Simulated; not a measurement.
A run of the program is set up as follows.

File input.yaml:

```yaml
crystal:
  lattice:
    - [4.1415481358, 0.0, 0.0]
    - [-2.0707740679, 3.5866858966, 0.0]
    - [0.0, 0.0, 4.10524389]
  atoms:
    - { symbol: Gd, position: [0.0, 0.0, 0.5], spin: 7.0 }
    - { symbol: Te, position: [0.6666666667, 0.3333333333, 0.0] }
hamiltonian:
  xc: pbe
  pseudopotentials: { kind: paw }
magnetization:
  spin_polarized: true
kpoints:
  mp_grid: { grid: [8, 8, 7] }
scf:
  occupations: { method: fermi_dirac, width: 0.05 }
output:
  forces: true
  stress: true
  eigenvalues: true
  write_density: true
  write_potential: true
  elf: true
  volumetric_format: npy
```

Potentials or basis: built-in PAW.

Command:

```bash
$ dft run input.yaml --threads 2 --pin off --max-ram 5120MiB --backend cpu --events-out ev --progress --plain --runs-dir out
```

(1) Estimate the pressure.

(2) What does it give for the absolute moment?

Answers

(1) 0.6 GPa.

(2) 7.83 μB per cell.

Caveat: spin-orbit coupling is left out, which moves the levels of the heavy elements; a cell with one magnetic atom can't hold antiferromagnetic order, which such compounds often take; without U or exact exchange the f levels are misplaced, which can close gaps and shift moments and volumes.

The PBE single point behind this (2 atoms in its input) took 10 s (wall time) on 2 threads of Intel Xeon at 2.7 GHz, with a peak memory of 0.51 GiB. The host was shared with other jobs. The program was a development build.
